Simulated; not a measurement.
Input and command of a plane-wave DFT calculation:

```yaml
crystal:
  lattice:
    - [1.540698181, 0.8895225095, 4.8137698526]
    - [-1.540698181, 0.8895225095, 4.8137698526]
    - [0.0, -1.779045019, 4.8137698526]
  atoms:
    - { symbol: Ti, position: [0.24549783, 0.24549783, 0.24549783] }
    - { symbol: Ti, position: [0.75450217, 0.75450217, 0.75450217] }
    - { symbol: C, position: [0.5, 0.5, 0.5] }
basis:
  ecutwfc: 420
kpoints:
  mp_grid: { grid: [18, 18, 18] }
hamiltonian:
  xc: pbe
scf:
  occupations: { method: gaussian, width: 0.1 }
  mixing: { ndim: 5, algorithm: broyden }
  max_iter: 120
  lower_state_search: "off"
  initial_density: { chi_scale: 0, normalization: atom }
output:
  forces: true
  stress: true
  eigenvalues: true
```

```bash
dft run input.yaml --threads 1 --pin off --max-ram 2560MiB --backend cpu --events-out ev --progress --plain --runs-dir out
```

Processor: Arm Neoverse V1, 1 thread, on a host shared with other jobs.

Problem. How long does it run, and how much memory does it take?

Solution. About 32 s on 1 thread of Arm Neoverse V1 (shared host), peak memory 0.57 GiB. It solves 18 bands at 580 k points (the mesh reduced by the symmetry that the task leaves, which can be less than the crystal's) with about 785 plane waves, in 11 SCF iterations.
